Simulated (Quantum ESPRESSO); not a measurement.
# ZnSe (Stilleite): modes at Γ and the response to a field

Which modes does ZnSe (Stilleite) have at the zone centre?

Main program and level: Quantum ESPRESSO 7.5; DFT PBE, scalar-relativistic, plane waves, PseudoDojo norm-conserving pseudopotentials.

The experiments to compare with:

For ZnSe, zincblende (pure ZnSe, earlier work), “Phonon-based partition of (ZnSe-like) semiconductor mixed crystals on approach to their pressure-induced structural transition” (2020, arxiv:2008.07187) quotes earlier work: Raman mode (TO) about 207 cm⁻¹ [Literature Raman frequency quoted as a normalising parameter in the cross-section model].

**1. The structure**

Symmetry: F-43m, No. 216, cubic system. The conventional cell has a = 5.668 Å, b = 5.668 Å, c = 5.668 Å, α = 90.00°, β = 90.00°, γ = 90.00°. Zn has 4 Se at 2.45 Å nearest. Nearest to Se lie 4 Zn at 2.45 Å. Farther neighbours and most contacts between anions are not listed.

As a file:

```cif
data_structure
_symmetry_space_group_name_H-M 'F-43m'
_symmetry_Int_Tables_number 216
_cell_length_a 5.6676
_cell_length_b 5.6676
_cell_length_c 5.6676
_cell_angle_alpha 90.000
_cell_angle_beta 90.000
_cell_angle_gamma 90.000
_cell_volume 182.05
loop_
_atom_site_label
_atom_site_type_symbol
_atom_site_symmetry_multiplicity
_atom_site_Wyckoff_symbol
_atom_site_fract_x
_atom_site_fract_y
_atom_site_fract_z
_atom_site_occupancy
Zn1 Zn 4 a 0.00000 0.00000 0.00000 1
Se1 Se 4 d 0.25000 0.25000 0.75000 1
```

**2. A first look**

Before anything dear is run, a loose run with smearing shows whether this is a metal and how far the cell is from rest.

probe.in

```
&control
   calculation = 'scf'
   prefix = 'x'
   outdir = './tmp'
   pseudo_dir = './pseudo'
   tprnfor = .true.
   tstress = .true.
   verbosity = 'high'
/
&system
   ibrav = 0
   nat = 2
   ntyp = 2
   ecutwfc = 95.0
   occupations = 'smearing'
   smearing = 'gaussian'
   degauss = 0.01
/
&electrons
   conv_thr = 1.0d-07
   mixing_beta = 0.7
   electron_maxstep = 100
/
ATOMIC_SPECIES
 Zn     65.3800  Zn.upf
 Se     78.9710  Se.upf
CELL_PARAMETERS angstrom
    -2.833800000    0.000000000    2.833800000
     0.000000000    2.833800000    2.833800000
    -2.833800000    2.833800000    0.000000000
ATOMIC_POSITIONS crystal
 Zn     0.000000000   0.000000000   0.000000000
 Se     0.250000000   0.250000000   0.250000000
K_POINTS automatic
 6 6 6 0 0 0
```

Launch:

```
$ OMP_NUM_THREADS=1 mpirun -n 4 pw.x -nk 4 -in probe.in > probe.out
```

Output:

```text
[banners, grids, parts of the stress and lines that vanish by symmetry left out]
Program PWSCF v.7.5
     Message from routine setup:
     using ibrav=0 with symmetry is DISCOURAGED, use correct ibrav instead
[...]
kinetic-energy cutoff     =      95.0000  Ry
     charge density cutoff     =     380.0000  Ry
     scf convergence threshold =      1.0E-07
[...]
Exchange-correlation= PBE
                           (   1   4   3   4   0   0   0)
[...]
24 Sym. Ops. (no inversion) found
[...]
(     0          1          0      )
                  (     0          0          1      )
[...]
(  0.0000000  1.0000000  0.0000000 )
                  ( -0.0000000 -0.0000000  1.0000000 )
[...]
(     1          0         -1      )
                  (     0          0         -1      )
[...]
(  0.0000000  1.0000000  0.0000000 )
[...]
(    -1          0          1      )
                  (    -1          0          0      )
[...]
( -0.0000000 -0.0000000  1.0000000 )
                  (  0.0000000 -1.0000000 -0.0000000 )
[...]
number of k points=    16  Gaussian smearing, width (Ry)=  0.0100
[...]
End of self-consistent calculation
[...]
the Fermi energy is     9.0381 ev
!    total energy              =    -660.65966154 Ry
[...]
convergence has been achieved in   7 iterations
[...]
atom    1 type  1   force =     0.00000000   -0.00000000    0.00000000
     atom    2 type  2   force =     0.00000000    0.00000000    0.00000000
[...]
Total force =     0.000000     Total SCF correction =     0.000000
[...]
total   stress  (Ry/bohr**3)                   (kbar)     P=       20.32
[...]
XML data file, charge density, pseudopotentials, collected wavefunctions

   JOB DONE.
```

It took 6.3 s on 4 MPI ranks of Arm Neoverse V2, shared host; 25 s of CPU time.

Numbers from this step:

```yaml
volume_per_atom: 22.76 Å³
pressure: 2.032 GPa
gap_on_the_k_mesh: 1.288 eV
```

A gap of 1.3 eV opens on this mesh, so the crystal is taken as an insulator; the start stands at 2.0 GPa.

**3. Relaxation**

The relaxation runs at a cutoff a fifth above that of the response, since stress converges more slowly with the basis than frequencies do. Forces and stress are brought to rest with tight thresholds.

relax.in

```
&control
   calculation = 'vc-relax'
   prefix = 'x'
   outdir = './tmp'
   pseudo_dir = './pseudo'
   tprnfor = .true.
   tstress = .true.
   forc_conv_thr = 2.0d-05
   etot_conv_thr = 1.0d-07
   nstep = 40
/
&system
   ibrav = 0
   nat = 2
   ntyp = 2
   ecutwfc = 114
   occupations = 'fixed'
   nbnd = 20
/
&electrons
   conv_thr = 1.0d-11
   mixing_beta = 0.7
   electron_maxstep = 100
/
&ions
/
&cell
   press_conv_thr = 0.2
/
ATOMIC_SPECIES
 Zn     65.3800  Zn.upf
 Se     78.9710  Se.upf
CELL_PARAMETERS angstrom
    -2.833800000    0.000000000    2.833800000
     0.000000000    2.833800000    2.833800000
    -2.833800000    2.833800000    0.000000000
ATOMIC_POSITIONS crystal
 Zn     0.000000000   0.000000000   0.000000000
 Se     0.250000000   0.250000000   0.250000000
K_POINTS automatic
 8 8 8 0 0 0
```

Launch:

```
$ OMP_NUM_THREADS=1 mpirun -n 4 pw.x -nk 4 -in relax.in > relax.out
```

Output:

```text
[banners, grids, parts of the stress and lines that vanish by symmetry left out]
[banner, memory and clock lines left out]
Program PWSCF v.7.5

[...]
kinetic-energy cutoff     =     114.0000  Ry
     charge density cutoff     =     456.0000  Ry
     scf convergence threshold =      1.0E-11
[...]
energy convergence thresh.=      1.0E-07
     force convergence thresh. =      2.0E-05
     press convergence thresh. =      2.0E-01
     Exchange-correlation= PBE
                           (   1   4   3   4   0   0   0)
[...]
24 Sym. Ops. (no inversion) found
[...]
number of k points=    29
[...]
End of self-consistent calculation
[...]
highest occupied, lowest unoccupied level (ev):     8.3828    9.6722
!    total energy              =    -660.66007647 Ry
[...]
convergence has been achieved in  10 iterations
[...]
atom    1 type  1   force =     0.00000000    0.00000000   -0.00000000
     atom    2 type  2   force =    -0.00000000   -0.00000000    0.00000000
     Total force =     0.000000     Total SCF correction =     0.000000
[...]
total   stress  (Ry/bohr**3)                   (kbar)     P=       20.21
[...]
number of bfgs steps    =   0
[...]
CELL_PARAMETERS (angstrom)
[...]
ATOMIC_POSITIONS (crystal)
Zn              -0.0000000000       -0.0000000000        0.0000000000
Se               0.2500000000        0.2500000000        0.2500000000
[...]
New effective cutoffs (rho, wfc):  452.56  113.20
[...]
End of self-consistent calculation
[...]
highest occupied, lowest unoccupied level (ev):     8.2260    9.4744
!    total energy              =    -660.66043898 Ry
[...]
convergence has been achieved in   6 iterations
[...]
atom    1 type  1   force =    -0.00000000   -0.00000000    0.00000000
     atom    2 type  2   force =    -0.00000000   -0.00000000   -0.00000000
     Total force =     0.000000     Total SCF correction =     0.000000
[...]
total   stress  (Ry/bohr**3)                   (kbar)     P=       13.44
[...]
number of bfgs steps    =   1
[...]
CELL_PARAMETERS (angstrom)
[...]
ATOMIC_POSITIONS (crystal)
Zn               0.0000000000       -0.0000000000       -0.0000000000
Se               0.2500000000        0.2500000000        0.2500000000
[...]
New effective cutoffs (rho, wfc):  449.17  112.36
[...]
End of self-consistent calculation
[...]
highest occupied, lowest unoccupied level (ev):     8.0563    9.2601
!    total energy              =    -660.66067525 Ry
[...]
convergence has been achieved in   8 iterations
[...]
atom    1 type  1   force =     0.00000000    0.00000000    0.00000000
     atom    2 type  2   force =    -0.00000000    0.00000000   -0.00000000
     Total force =     0.000000     Total SCF correction =     0.000000
[...]
total   stress  (Ry/bohr**3)                   (kbar)     P=        6.39
[...]
number of bfgs steps    =   2
[...]
CELL_PARAMETERS (angstrom)
[...]
ATOMIC_POSITIONS (crystal)
[...]
New effective cutoffs (rho, wfc):  446.08  111.58
[...]
End of self-consistent calculation
[...]
highest occupied, lowest unoccupied level (ev):     7.9026    9.0659
!    total energy              =    -660.66074822 Ry
[...]
convergence has been achieved in   8 iterations
[...]
atom    1 type  1   force =     0.00000000    0.00000000    0.00000000
     atom    2 type  2   force =     0.00000000   -0.00000000    0.00000000
     Total force =     0.000000     Total SCF correction =     0.000000
[...]
total   stress  (Ry/bohr**3)                   (kbar)     P=        0.26
[...]
number of bfgs steps    =   3
[...]
CELL_PARAMETERS (angstrom)
[...]
ATOMIC_POSITIONS (crystal)
[...]
New effective cutoffs (rho, wfc):  445.96  111.55
[...]
End of self-consistent calculation
[...]
highest occupied, lowest unoccupied level (ev):     7.8963    9.0578
!    total energy              =    -660.66074834 Ry
[...]
convergence has been achieved in   6 iterations
[...]
atom    1 type  1   force =     0.00000000    0.00000000    0.00000000
     atom    2 type  2   force =     0.00000000    0.00000000    0.00000000
     Total force =     0.000000     Total SCF correction =     0.000000
[...]
total   stress  (Ry/bohr**3)                   (kbar)     P=        0.00
[...]
number of bfgs steps    =   4
[...]
small trust_radius: resetting bfgs history
[...]
CELL_PARAMETERS (angstrom)
[...]
ATOMIC_POSITIONS (crystal)
[...]
New effective cutoffs (rho, wfc):  445.96  111.55
[...]
End of self-consistent calculation
[...]
highest occupied, lowest unoccupied level (ev):     7.8962    9.0577
!    total energy              =    -660.66074834 Ry
[...]
convergence has been achieved in   3 iterations
[...]
atom    1 type  1   force =     0.00000000    0.00000000   -0.00000000
     atom    2 type  2   force =    -0.00000000   -0.00000000    0.00000000
     Total force =     0.000000     Total SCF correction =     0.000000
[...]
total   stress  (Ry/bohr**3)                   (kbar)     P=        0.00
[...]
bfgs converged in   6 scf cycles and   5 bfgs steps
[...]
End of BFGS Geometry Optimization
     Final enthalpy           =    -660.6607483405 Ry
     File ./tmp/x.bfgs deleted, as requested
[...]
CELL_PARAMETERS (angstrom)
[...]
ATOMIC_POSITIONS (crystal)
Zn               0.0000000000        0.0000000000       -0.0000000000
Se               0.2500000000        0.2500000000        0.2500000000
[...]
Final scf calculation at the relaxed structure.
[...]
kinetic-energy cutoff     =     114.0000  Ry
     charge density cutoff     =     456.0000  Ry
     scf convergence threshold =      1.0E-13
[...]
press convergence thresh. =      2.0E-01
     Exchange-correlation= PBE
                           (   1   4   3   4   0   0   0)
[...]
24 Sym. Ops. (no inversion) found
[...]
number of k points=    29
[...]
End of self-consistent calculation
[...]
highest occupied, lowest unoccupied level (ev):     7.8962    9.0578
!    total energy              =    -660.66075342 Ry
[...]
convergence has been achieved in  11 iterations
[...]
atom    1 type  1   force =    -0.00000000   -0.00000000    0.00000000
     atom    2 type  2   force =     0.00000000    0.00000000    0.00000000
     Total force =     0.000000     Total SCF correction =     0.000000
[...]
total   stress  (Ry/bohr**3)                   (kbar)     P=        0.01
[...]
XML data file, charge density, pseudopotentials, collected wavefunctions
```

Elapsed: 1.9 min, on 4 MPI ranks; 7.7 min of CPU time.

The steps of the relaxation:

```csv
step,energy less that of the first step (eV),largest force (eV/Å),pressure (GPa),volume (Å³)
1,0.0000,0.0000,2.02,45.51
2,-0.0049,0.0000,1.34,45.98
3,-0.0081,0.0000,0.64,46.51
4,-0.0091,0.0000,0.03,46.99
5,-0.0091,0.0000,0.00,47.01
6,-0.0091,0.0000,0.00,47.01
7,-0.0092,0.0000,0.00,47.01
```

```
conventional cell, symmetrised  before  after  change
                         a (Å)   5.668  5.729  +1.1 %
                         b (Å)   5.668  5.729  +1.1 %
                         c (Å)   5.668  5.729  +1.1 %
              volume (Å³/atom)   22.76  23.50  +3.3 %
```

Final coordinates:

```cif
data_structure
_symmetry_space_group_name_H-M 'P 1'
_symmetry_Int_Tables_number 1
_cell_length_a 4.0510
_cell_length_b 4.0510
_cell_length_c 4.0510
_cell_angle_alpha 60.000
_cell_angle_beta 60.000
_cell_angle_gamma 60.000
_cell_volume 47.01
loop_
_atom_site_label
_atom_site_type_symbol
_atom_site_fract_x
_atom_site_fract_y
_atom_site_fract_z
_atom_site_occupancy
Zn1 Zn 0.00000 0.00000 0.00000 1
Se2 Se 0.25000 0.25000 0.25000 1
```

The last row of the table of steps is pw.x's closing run on a basis chosen anew for the final cell, so its energy can jump.

This step gave:

```
volume per atom   : 23.50 Å³
pressure          : 0.001 GPa
gap on the k-mesh : 1.162 eV
```

The volume changes by +3.3 % from the cell with which this run began.

**4. Ground state**

Perturbation theory inherits every error of the wavefunctions, so the threshold is set near the limit of the arithmetic. With a gap, occupations are fixed, which also allows the response to an electric field.

scf.in

```
&control
   calculation = 'scf'
   prefix = 'x'
   outdir = './tmp'
   pseudo_dir = './pseudo'
   tprnfor = .true.
   tstress = .true.
/
&system
   ibrav = 0
   nat = 2
   ntyp = 2
   ecutwfc = 95.0
   occupations = 'fixed'
   nbnd = 20
/
&electrons
   conv_thr = 1.0d-12
   mixing_beta = 0.7
   electron_maxstep = 100
/
ATOMIC_SPECIES
 Zn     65.3800  Zn.upf
 Se     78.9710  Se.upf
CELL_PARAMETERS angstrom
    -2.864503530    0.000000000    2.864503530
     0.000000000    2.864503530    2.864503530
    -2.864503530    2.864503530    0.000000000
ATOMIC_POSITIONS crystal
 Zn     0.000000000   0.000000000   0.000000000
 Se     0.250000000   0.250000000   0.250000000
K_POINTS automatic
 8 8 8 0 0 0
```

Launch:

```
$ OMP_NUM_THREADS=1 mpirun -n 4 pw.x -nk 4 -in scf.in > scf.out
```

Output:

```text
[banners, grids, parts of the stress and lines that vanish by symmetry left out]
[banner, memory and clock lines left out]
Program PWSCF v.7.5

[...]
kinetic-energy cutoff     =      95.0000  Ry
     charge density cutoff     =     380.0000  Ry
     scf convergence threshold =      1.0E-12
[...]
Exchange-correlation= PBE
                           (   1   4   3   4   0   0   0)
[...]
24 Sym. Ops. (no inversion) found
[...]
number of k points=    29
[...]
End of self-consistent calculation
[...]
highest occupied, lowest unoccupied level (ev):     7.8962    9.0578
!    total energy              =    -660.66071807 Ry
[...]
convergence has been achieved in  11 iterations
[...]
atom    1 type  1   force =    -0.00000000   -0.00000000   -0.00000000
     atom    2 type  2   force =    -0.00000000    0.00000000   -0.00000000
     Total force =     0.000000     Total SCF correction =     0.000000
[...]
total   stress  (Ry/bohr**3)                   (kbar)     P=        0.01
[...]
XML data file, charge density, pseudopotentials, collected wavefunctions
```

The job ended after 14 s (4 MPI ranks; 57 s of CPU time).

The cell stands at 0.001 GPa, close enough for phonons.

(Continued in part 2 of 5.)

[Host names and launcher messages were left out of these logs when they were recorded.]

[Logs are printed without paths, hosts, clocks, repeated set-up lines and the standing remarks that a program may print on its own settings, such as how far it seeks lower states.]

[Hosts, paths, dates, database ids (printed as entryN), source tags and the programs' standing remarks are cut or masked in the printed files.]
